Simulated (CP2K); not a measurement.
# CuO (P1) in CP2K: reference runs

Reference runs on CuO: the cell as given.

Program: CP2K 2026.2. These are calculated values, not measurements. Logs are shortened: lines on timing, memory, paths and dates and some standing lists are left out, and cuts for length are marked.

## 1. The cell of the first run

The typed cell holds 8 atoms: a = 2.900 Å, b = 5.129 Å, c = 5.643 Å, α = 93.94°, β = 101.64°, γ = 97.69°.

## 2. Single point, PBE (atom 8 moved 0.30 Å)

cuo_scf.inp reads:

```
&GLOBAL
  PROJECT cuo_scf
  RUN_TYPE ENERGY_FORCE
  PRINT_LEVEL LOW
&END GLOBAL
&FORCE_EVAL
  METHOD QS
  STRESS_TENSOR ANALYTICAL
  &DFT
    BASIS_SET_FILE_NAME BASIS_MOLOPT_UZH
    POTENTIAL_FILE_NAME POTENTIAL_UZH
    &MGRID
      CUTOFF 600
      REL_CUTOFF 60
      NGRIDS 4
    &END MGRID
    &QS
      METHOD GPW
      EPS_DEFAULT 1.0E-10
    &END QS
    &KPOINTS
      SCHEME MONKHORST-PACK 9 5 5
      GAMMA_CENTERED T
      SYMMETRY T
      SYMMETRY_BACKEND SPGLIB
    &END KPOINTS
    &SCF
      SCF_GUESS ATOMIC
      EPS_SCF 1.0E-6
      MAX_SCF 100
      ADDED_MOS 34
      CHOLESKY OFF
      EPS_EIGVAL 1.0E-7
      &DIAGONALIZATION ON
        ALGORITHM STANDARD
      &END DIAGONALIZATION
      &MIXING ON
        METHOD BROYDEN_MIXING
        ALPHA 0.4
        BETA 1.5
        NBUFFER 8
      &END MIXING
      &SMEAR ON
        METHOD FERMI_DIRAC
        ELECTRONIC_TEMPERATURE 580.23
      &END SMEAR
    &END SCF
    &XC
      &XC_FUNCTIONAL
        &GGA_X_PBE
        &END GGA_X_PBE
        &GGA_C_PBE
        &END GGA_C_PBE
      &END XC_FUNCTIONAL
    &END XC
    &PRINT
      &KPOINTS ON
      &END KPOINTS
      &MULLIKEN ON
      &END MULLIKEN
      &MO ON
        ENERGIES T
        OCCUPATION_NUMBERS T
        &EACH
          QS_SCF 0
        &END EACH
        ADD_LAST NUMERIC
      &END MO
      &LOWDIN ON
      &END LOWDIN
      &HIRSHFELD ON
        SHAPE_FUNCTION DENSITY
      &END HIRSHFELD
    &END PRINT
  &END DFT
  &SUBSYS
    &CELL
      A 2.9004842893 0.0000000000 0.0000000000
      B -0.6863139245 5.0826738175 0.0000000000
      C -1.1382173865 -0.5453462678 5.4998408397
      PERIODIC XYZ
    &END CELL
    &COORD
      Cu  0.4419738646 -0.1296237371 1.3380927968
      Cu  1.3231073160 -0.4022968710 4.0880132167
      Cu  1.9896257727 2.2753766047 2.7130530068
      Cu  -0.0297250652 2.0027034708 5.4629734266
      O   1.2127015375 3.6601314983 1.5624863031
      O   -0.8066493004 3.3874583644 4.3124067229
      O   1.8854165565 1.1632948450 1.1136992906
      O   -0.1451913257 0.8369189544 4.1585591801
    &END COORD
    &KIND Cu
      BASIS_SET TZVP-MOLOPT-PBE-GTH-q11
      POTENTIAL GTH-PBE-q11
    &END KIND
    &KIND O
      BASIS_SET TZVP-MOLOPT-PBE-GTH-q6
      POTENTIAL GTH-PBE-q6
    &END KIND
    &PRINT
      &ATOMIC_COORDINATES ON
      &END ATOMIC_COORDINATES
      &CELL ON
      &END CELL
    &END PRINT
  &END SUBSYS
  &PRINT
    &FORCES ON
    &END FORCES
    &STRESS_TENSOR ON
    &END STRESS_TENSOR
  &END PRINT
&END FORCE_EVAL
```

Potentials or basis: POTENTIAL_UZH Cu GTH-PBE-q11, O GTH-PBE-q6; TZVP-MOLOPT-PBE-GTH basis.

Run with:

```
OMP_NUM_THREADS=1 mpirun -n 2 cp2k.psmp -i cuo_scf.inp -o cuo_scf.out
```

cuo_scf.out:

```text

 CP2K| version string:                                       CP2K version 2026.2
 CP2K| Input file name                                               cuo_scf.inp

 GLOBAL| Force Environment number                                              1
 GLOBAL| Basis set file name                                    BASIS_MOLOPT_UZH
 GLOBAL| Potential file name                                       POTENTIAL_UZH
 GLOBAL| MM Potential file name                                     MM_POTENTIAL
 GLOBAL| Coordinate file name                                      __STD_INPUT__
 GLOBAL| Method name                                                        CP2K
 GLOBAL| Project name                                                    cuo_scf
 GLOBAL| Run type                                                   ENERGY_FORCE
 GLOBAL| FFT library                                                       FFTW3
 GLOBAL| Diagonalization library                                       ScaLAPACK
 GLOBAL| Cholesky decomposition library                                ScaLAPACK
 GLOBAL| DGEMM library                                                      BLAS
 GLOBAL| Direct generalized diagonalization requested                          F
 GLOBAL| Matrix multiplication library                                 ScaLAPACK
 GLOBAL| Global print level                                                  LOW
 GLOBAL| Total number of message passing processes                             2
 GLOBAL| Number of threads for this process                                    1
 GLOBAL| CPU model name                                                  UNKNOWN

 CELL| Volume [angstrom^3]:                                            81.079839
 CELL| Vector a [angstrom]:       2.900     0.000     0.000   |a| =     2.900484
 CELL| Vector b [angstrom]:      -0.686     5.083     0.000   |b| =     5.128801
 CELL| Vector c [angstrom]:      -1.138    -0.545     5.500   |c| =     5.642800
 CELL| Angle (b,c), alpha [degree]:                                    93.944105
 CELL| Angle (a,c), beta  [degree]:                                   101.637058
 CELL| Angle (a,b), gamma [degree]:                                    97.690141
 CELL| Numerically orthorhombic:                                              NO
 CELL| Periodicity                                                           XYZ

 CELL_REF| Volume [angstrom^3]:                                        81.079839
 CELL_REF| Vector a [angstrom     2.900     0.000     0.000   |a| =     2.900484
 CELL_REF| Vector b [angstrom    -0.686     5.083     0.000   |b| =     5.128801
 CELL_REF| Vector c [angstrom    -1.138    -0.545     5.500   |c| =     5.642800
 CELL_REF| Angle (b,c), alpha [degree]:                                93.944105
 CELL_REF| Angle (a,c), beta  [degree]:                               101.637058
 CELL_REF| Angle (a,b), gamma [degree]:                                97.690141
 CELL_REF| Numerically orthorhombic:                                          NO
 CELL_REF| Periodicity                                                       XYZ
[... 9 lines left out ...]
 TOTAL NUMBERS AND MAXIMUM NUMBERS

[... 1193 lines left out ...]

 [... the levels of further k-points ...]

 !-----------------------------------------------------------------------------!
                     Mulliken Population Analysis

 #  Atom  Element  Kind  Atomic population                           Net charge
       1     Cu       1         10.196293                              0.803707
       2     Cu       1         10.190985                              0.809015
       3     Cu       1         10.237227                              0.762773
       4     Cu       1         10.135960                              0.864040
       5     O        2          6.825135                             -0.825135
       6     O        2          6.834340                             -0.834340
       7     O        2          6.822436                             -0.822436
       8     O        2          6.757623                             -0.757623
 # Total charge                             68.000000                 -0.000000

 !-----------------------------------------------------------------------------!

 !-----------------------------------------------------------------------------!
                           Hirshfeld Charges

  #Atom  Element  Kind  Ref Charge     Population                    Net charge
      1       Cu     1      11.000         10.809                         0.191
      2       Cu     1      11.000         10.805                         0.195
      3       Cu     1      11.000         10.819                         0.181
      4       Cu     1      11.000         10.799                         0.201
      5       O      2       6.000          6.193                        -0.193
      6       O      2       6.000          6.193                        -0.193
      7       O      2       6.000          6.190                        -0.190
      8       O      2       6.000          6.192                        -0.192

  Total Charge                                                            0.000
 !-----------------------------------------------------------------------------!

 LOWDIN POPULATION ANALYSIS

 #  Atom  Element  Kind  Atomic population                           Net charge
       1     Cu       1         11.983617                             -0.983617
       2     Cu       1         12.038256                             -1.038256
       3     Cu       1         11.887018                             -0.887018
       4     Cu       1         12.121278                             -1.121278
       5     O        2          5.007051                              0.992949
       6     O        2          5.008956                              0.991044
       7     O        2          5.007204                              0.992796
       8     O        2          4.946619                              1.053381
 # Total charge                             68.000000                 -0.000000

 ENERGY| Total FORCE_EVAL ( QS ) energy [hartree]           -255.162713289969190

 FORCES| Atomic forces [hartree/bohr]
 FORCES|   Atom     x               y               z               |f|
 FORCES|      1  2.65054334E-04  7.53503730E-04  2.34770546E-04   8.32549627E-04
 FORCES|      2 -2.84427432E-03 -8.76256279E-03  8.27277935E-03   1.23818933E-02
 FORCES|      3  4.58836312E-03 -1.00692813E-02  7.75849780E-03   1.35143549E-02
 FORCES|      4  1.64027891E-03  2.94895837E-02  3.85788335E-02   4.85865460E-02
 FORCES|      5  1.20451603E-03  2.60599850E-03 -5.50971612E-03   6.21281408E-03
 FORCES|      6  1.01114547E-03 -5.15094986E-03 -8.97484246E-03   1.03972351E-02
 FORCES|      7 -5.85937536E-04 -3.56719735E-04  1.32041386E-02   1.32219457E-02
 FORCES|      8 -4.67888870E-03 -1.01007593E-02 -5.40402536E-02   5.51748706E-02
 FORCES| Sum     6.00257316E-04 -1.59118700E-03 -4.75792500E-04
 FORCES| Total atomic force                                       1.76594547E-03

 STRESS| Analytical stress tensor [bar]
 STRESS|                        x                   y                   z
 STRESS|      x        1.00020347773E+05  -2.96157418454E+03  -7.43735840974E+02
 STRESS|      y       -2.96157418454E+03   1.33440923472E+05   3.18276375277E+04
 STRESS|      z       -7.43735840974E+02   3.18276375277E+04   1.33023104898E+05
 STRESS| 1/3 Trace                                             1.22161458715E+05
 STRESS| Determinant                                           1.67301298230E+15

 STRESS| Eigenvectors and eigenvalues of the analytical stress tensor [bar]
 STRESS|                        1                   2                   3
 STRESS| Eigenvalues   9.89319970517E+04   1.02386192783E+05   1.65166186309E+05
 STRESS|      x           0.845233261095      0.532876742058     -0.040287865580
 STRESS|      y           0.399695025567     -0.580339844560      0.709541789716
 STRESS|      z          -0.354717663609      0.615831180267      0.703510722402
```

Wall time 5.1 min (2 MPI ranks of Arm Neoverse V1, shared host).

Results:

* Free energy: -6943.3305 eV
* Pressure: 12.2 GPa
* Largest force: 2.837 eV/Å
* Band gap on the k mesh: none (metal or under the smearing width)
* Mulliken charges: Cu +0.80, +0.81, +0.76, +0.86; O -0.83, -0.82, -0.76 e
* Hirshfeld charges: Cu +0.19, +0.20, +0.18; O -0.19 e

Forces in eV/Å, atoms in the order of the input:
```
Cu   0.014  0.039  0.012
Cu  -0.146 -0.451  0.425
Cu   0.236 -0.518  0.399
Cu   0.084  1.516  1.984
O    0.062  0.134 -0.283
O    0.052 -0.265 -0.462
O   -0.030 -0.018  0.679
O   -0.241 -0.519 -2.779
```

Caveat: Mulliken charges move with the basis; the basis of atomic orbitals isn't converged, which shifts pressures, moduli and gaps; the run has no spin polarisation; semilocal functionals often make such compounds metallic where correlation or magnetic order opens a gap, which also shifts bond lengths; forces of over 1 eV/Å show positions far from the minimum, so gaps and moduli don't describe the material at rest.
